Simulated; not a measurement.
Relaxation path: LuSe

DFT, PBE, PAW with the program's default frozen-core files, scalar-relativistic; a Γ-centred 9×9×9 k mesh, Fermi–Dirac smearing of 0.02 eV, no spin polarisation. The run relaxes cell and atoms at a target pressure of 0 GPa.

Command: `dft run input.yaml --threads 1 --pin off --max-ram 2048MiB --backend cpu --events-out ev --progress --plain --runs-dir out` It took 15 s on 1 thread of Arm Neoverse V1, on a shared host, peak memory 0.35 GiB.

```yaml
crystal:
  lattice:
    - [0.0, 2.788, 2.788]
    - [2.788, 0.0, 2.788]
    - [2.788, 2.788, 0.0]
  atoms:
    - { symbol: Lu, position: [0.0, 0.0, 0.0] }
    - { symbol: Se, position: [0.5, 0.5, 0.5] }
kpoints:
  mp_grid: { grid: [9, 9, 9] }
scf:
  occupations: { method: fermi_dirac, width: 0.02 }
hamiltonian:
  xc: pbe
  pseudopotentials: { kind: paw }
output:
  forces: true
  stress: true
relax:
  f_tol: 0.005
  max_steps: 50
  cell: {}
```

Each step lists its free energy a cell above the last geometry, the pressure, the cell vectors (Å), and Cartesian positions (Å) with forces (eV/Å).

The first step:

```
step 1  dF = 13.28 meV  P = 3.01 GPa
  cell 0.0000 2.7880 2.7880  2.7880 0.0000 2.7880  2.7880 2.7880 0.0000
  Lu 0.0000 0.0000 0.0000   0.0000 0.0000 0.0000
  Se 2.7880 2.7880 2.7880   0.0000 0.0000 0.0000
```

Spin–orbit coupling is left out, which matters for the heavy atoms.

The symmetry of the start is kept and no stability test is made, so the end need not be the stable phase.

Question: Where does the relaxation end, and by which steps?

Answer: After 4 geometries, with conventional a, b, c = 5.640, 5.640, 5.640 Å, at 22.430 Å³/atom (+3.50 % against the start) in space group Fm-3m, with a shortest distance of 2.820 Å. The further steps:
```
step 2  dF = 16.30 meV  P = -2.86 GPa  (not accepted)
  cell 0.0000 2.8560 2.8560  2.8560 0.0000 2.8560  2.8560 2.8560 0.0000
  Lu 0.0000 0.0000 0.0000   0.0000 0.0000 0.0000
  Se 2.8560 2.8560 2.8560   0.0000 0.0000 0.0000
step 3  dF = 0.02 meV  P = -0.08 GPa
  cell 0.0000 2.8211 2.8211  2.8211 0.0000 2.8211  2.8211 2.8211 0.0000
  Lu 0.0000 0.0000 0.0000   0.0000 0.0000 0.0000
  Se 2.8211 2.8211 2.8211   0.0000 0.0000 0.0000
step 4  dF = 0.00 meV  P = -0.01 GPa
  cell 0.0000 2.8202 2.8202  2.8202 0.0000 2.8202  2.8202 2.8202 0.0000
  Lu 0.0000 0.0000 0.0000   0.0000 0.0000 0.0000
  Se 2.8202 2.8202 2.8202   0.0000 0.0000 0.0000
step 5  dF = -0.37 meV  P = 0.00 GPa  (same geometry on a basis chosen anew; earlier energies don't compare to the last digit)
  cell 0.0000 2.8202 2.8202  2.8202 0.0000 2.8202  2.8202 2.8202 0.0000
  Lu 0.0000 0.0000 0.0000   0.0000 0.0000 0.0000
  Se 2.8202 2.8202 2.8202   0.0000 0.0000 0.0000
```
